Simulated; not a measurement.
## TiAl: the effect of functional

TiAl:

```
Ti Al
1.0
     3.15773    0.00000    0.00000
     0.00000    3.15773    0.00000
     0.00000    0.00000    3.15773
Ti Al
1 1
Direct
  0.00000 0.00000 0.00000
  0.50000 0.50000 0.50000
```

The cell comes from a database or a generator and needn't be the stable form of this composition.

The cell isn't the ideal one: volume scaled by 0.98.

Alike in all runs:

```yaml
Program: an electronic-structure code
Task: single point
Potentials_or_basis: all-electron LAPW, scalar-relativistic
Cutoff: 208 eV (chosen from the basis error)
Basis_error_allowed: 0.001 eV/atom
k_mesh: 8 × 8 × 8
Occupations: fermi-dirac, width 0.05 eV
Spin: no spin polarisation
```

```tsv
functional	pressure (GPa)
LDA	?
PBEsol	-0.1
r2SCAN	1.8
```

**Question.** What does the run with functional LDA give?

**Answer.** Pressure -3.7 GPa.

Time and hardware: 3 timed runs behind this (inputs of 2 atoms) needed 15 to 28 s of wall time each, on one thread of Intel Xeon at 2.5 GHz (Skylake/Cascade Lake). The hosts were shared, and the program was a development build.
